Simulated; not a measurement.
# How far is PAW off for LiAg?

```
CELL_PARAMETERS angstrom
3.16800 0.00000 0.00000
0.00000 3.16800 0.00000
0.00000 0.00000 3.16800
ATOMIC_POSITIONS crystal
Li 0.00000 0.00000 0.00000
Ag 0.50000 0.50000 0.50000
```

Atoms are numbered in the order listed.

The cell is COD entry 9008815, as deposited and not checked against the literature; nothing was relaxed.

Methods: DFT, PBE, PAW with the program's default frozen-core files, scalar-relativistic; DFT, PBE, all-electron PAW with datasets made for the crystal, scalar-relativistic; DFT, PBE, all-electron LAPW, scalar-relativistic.

For PAW: a Γ-centred 13×13×13 k mesh, Fermi–Dirac smearing of 0.05 eV, cutoff 420 eV, no spin polarisation. The crystal-made all-electron datasets (AE datasets) take a cutoff of 260 eV at this cell. LAPW targets a basis error of 0.5 meV/atom. The runs share mesh, smearing and spin set-up. Plane-wave (PAW) pressures include the program's estimate of the Pulay term.

Stress and pressure are positive in compression.

Levels count from the Fermi level.

```json
{"quantity": "pressure (GPa)", "PAW": "0.38", "AE datasets": "0.38", "LAPW": "0.39"}
{"quantity": "highest filled level at M (eV)", "PAW": "-3.473", "AE datasets": "-3.473", "LAPW": "-3.473"}
{"quantity": "lowest empty level at M (eV)", "PAW": "0.100", "AE datasets": "0.100", "LAPW": "0.100"}
{"quantity": "highest filled level at Γ (eV)", "PAW": "-3.936", "AE datasets": "-3.937", "LAPW": "-3.937"}
{"quantity": "lowest empty level at Γ (eV)", "PAW": "6.810", "AE datasets": "6.809", "LAPW": "6.809"}
{"quantity": "highest filled level at R (eV)", "PAW": "-3.445", "AE datasets": "-3.445", "LAPW": "-3.445"}
{"quantity": "lowest empty level at R (eV)", "PAW": "4.329", "AE datasets": "4.329", "LAPW": "4.329"}
```

PAW's pressure differs from the LAPW value by about 0.01 GPa or less.

Time and hardware: 3 timed runs behind this (inputs of 2 atoms) took 11 to 16 s of wall time each, on one thread (processor not recorded). The program was a development build.
